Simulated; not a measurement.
NaCl: other elements on the same sites

The calculation used DFT PBE, scalar-relativistic, plane waves, PAW. (420 eV cutoff, 8×8×8 k-mesh, Gaussian smearing of 0.02 eV, no spin polarisation)

Starting point, cell and atoms relaxed:

```
CELL_PARAMETERS angstrom
0.00000 2.84620 2.84620
2.84620 0.00000 2.84620
2.84620 2.84620 0.00000
ATOMIC_POSITIONS crystal
Na 0.00000 0.00000 0.00000
Cl 0.50000 0.50000 0.50000
```

Each substitution replaces an element on all its sites; cell and atoms are then relaxed within the symmetry of the start. The crystals needn't be the stable forms of their compositions. Mesh and smearing follow each crystal's size and gap, and all runs are without spin polarisation. Gaps are Kohn–Sham gaps over the whole zone.

Energies of formation count from the elements' standard states in the same functional (gases as molecules, bromine and mercury as crystals, carbon as graphite, phosphorus as black phosphorus), at zero temperature and without zero-point motion.

Spin-orbit coupling is left out, which matters for the bands and energies of heavy elements.

Task: Rank these by volume per atom, smallest first.
A. KI (Cl→I, Na→K)
B. CsCl (Na→Cs)
C. LiCl (Na→Li)
D. NaCl (the start)
E. AgCl (Na→Ag)
F. CuCl (Na→Cu)
G. NaF (Cl→F)

Result: G (12.99 Å³), F (16.94 Å³), C (17.05 Å³), E (22.06 Å³), D (23.06 Å³), B (44.22 Å³), A (46.44 Å³).

Task: Rank them by formation energy in this structure, most negative first. Some lie within 10 meV/atom of each other, which is a tie at this accuracy.
A. AgCl (Na→Ag)
B. NaCl (the start)
C. NaF (Cl→F)
D. KI (Cl→I, Na→K)
E. LiCl (Na→Li)
F. CuCl (Na→Cu)
G. CsCl (Na→Cs)

Result: C (-2.711 eV/atom), G (-2.011 eV/atom), E (-1.852 eV/atom), B (-1.848 eV/atom), D (-1.503 eV/atom), A (-0.452 eV/atom), F (-0.227 eV/atom).

Task: Rank them by gap, widest first.
A. AgCl (Na→Ag)
B. CsCl (Na→Cs)
C. NaF (Cl→F)
D. CuCl (Na→Cu)
E. NaCl (the start)
F. LiCl (Na→Li)
G. KI (Cl→I, Na→K)

Result: F (6.27 eV), C (6.08 eV), E (5.00 eV), B (4.85 eV), G (3.85 eV), A (0.92 eV), D (0.27 eV).

Cost: 23 of the runs behind this needed 2.2 to 18 s of wall time each (median 4.6 s), on 1 to 4 threads of Intel Xeon Platinum 8259CL (Skylake/Cascade Lake), where recorded. Some hosts were shared with other jobs. The program was a development build.
